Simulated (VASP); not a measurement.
The system is Sn2Pt.

```
CELL_PARAMETERS angstrom
0.00000 3.21250 3.21250
3.21250 0.00000 3.21250
3.21250 3.21250 0.00000
ATOMIC_POSITIONS crystal
Pt 0.00000 0.00000 0.00000
Sn 0.75000 0.75000 0.75000
Sn 0.25000 0.25000 0.25000
```

* Program: VASP 6.6.1
* Task: single point
* Functional: PBE
* Potentials or basis: VASP PAW PBE potentials, release 64 (Pt, Sn_d)
* Cutoff: 520 eV
* k mesh: 7 × 7 × 7
* Occupations: fermi-dirac, width 0.05 eV
* Spin: no spin polarisation

On this cell: pressure 6.4 GPa; largest force zero by symmetry; band gap on the k mesh none (metal or under the smearing width).

The same run follows on a disturbed copy (atoms moved at random, drawn with an rms of 0.05 Å):

```
CELL_PARAMETERS angstrom
0.00000 3.21250 3.21250
3.21250 0.00000 3.21250
3.21250 3.21250 0.00000
ATOMIC_POSITIONS crystal
Pt 0.00399 0.99779 0.99208
Sn 0.74753 0.74484 0.75776
Sn 0.24811 0.24053 0.26066
```

**Question.** What does the disturbed cell give?

**Answer.** The energy (extrapolated to zero smearing) moves by +5.7 meV/atom; pressure 6.6 GPa; largest force 0.515 eV/Å; band gap on the k mesh none (metal or under the smearing width).

Forces in eV/Å, atoms in the order of the input:
```
Pt   0.317  0.283 -0.291
Sn  -0.162 -0.068  0.068
Sn  -0.155 -0.215  0.222
```

Stress tensor (GPa, compression positive):
```
 6.59  0.34 -0.32
 0.34  6.60 -0.03
-0.32 -0.03  6.59
```

Of two timed runs behind this (PBE single point; inputs of 3 atoms), the shorter took 29 s of wall time and the longer 4.5 min, on one MPI rank of Intel Xeon Platinum 8488C (Sapphire Rapids). Launch command: `mpirun -np 1 vasp_std > vasp.out`. The hosts were shared with other jobs.
